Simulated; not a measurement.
**Mn3Ge: pressure against volume**

Mn3Ge, Fm-3m, a = 5.751 Å. The structure is a Materials Project entry; whether it is the stable form wasn't checked. The program: PBE, PAW, 420 eV, Γ-centred 12×12×12 mesh on 4 atoms, Gaussian smearing 0.10 eV; collinear spin, largest moment 2.7 μB. Symmetry fixes shape and atoms, so the cell is only scaled; pressure is positive in compression.

| V (Å³/atom) | P (GPa) |
| --- | --- |
| 10.462 | ? |
| 10.818 | 23.03 |
| 11.175 | 14.02 |
| 11.531 | 6.40 |
| 11.888 | 0.01 |
| 12.245 | -5.31 |
| 12.601 | -9.71 |
| 13.077 | -14.39 |

Task: Take V0 = 11.888 Å³/atom, count pressures from its P0 = 0.01 GPa, fit the third-order Birch–Murnaghan form to the other rows, and predict the missing pressure.

Result: With the Eulerian strain f = ½[(V0/V)^(2/3) − 1] and y = (P − P0)/[3f(1 + 2f)^(5/2)], the form is the line y = B0 + 1.5 B0 (B0′ − 4) f. Rows (f, y): 0.03245, 202.1; 0.02105, 200.1; 0.01027, 197.1; -0.00977, 190.7; -0.01904, 187.5; -0.03079, 182.7. Means f = 0.0006950, y = 193.37; Σ(Δf)² = 0.003005, ΣΔfΔy = 0.9297; the slope is their ratio. y = 193.2 + 309.4 f GPa, so B0 = 193.2 GPa and B0′ = 4 + 2 × (309.4)/(3 × 193.2) = 5.07. At V = 10.462, f = 0.04446, y = 206.96 and P = 34.17 GPa. The run gave 33.57 GPa, so the fit is 0.60 GPa too high, 1.3 % of the span of the series, against an rms of 0.06 GPa on the fitted rows. The row lies outside the fitted range. The points of y bend away from a line: a fourth-order term fitted to them gives P = 33.71 GPa at this row's volume (the line 34.17, the run 33.57). The records add, with no proof that it causes the miss: the largest moment runs from 2.17 to 3.01 μB along the series.

The largest moment runs from 2.17 to 3.01 μB along the series, so B0 and B0′ hold the change of the moment too.

Wall times with 4 atoms in the input, where recorded: PBE single point (7 runs), 26 to 31 s each; PBE cell relaxation, 78 s. They ran on one thread of Arm Neoverse V2. Launch command: `dft run input.yaml --threads 1 --pin off --max-ram 2560MiB --backend cpu --events-out ev --progress --plain --runs-dir out`. This isn't a like-for-like benchmark. The hosts were shared, so the times are rough. The program was a development build.
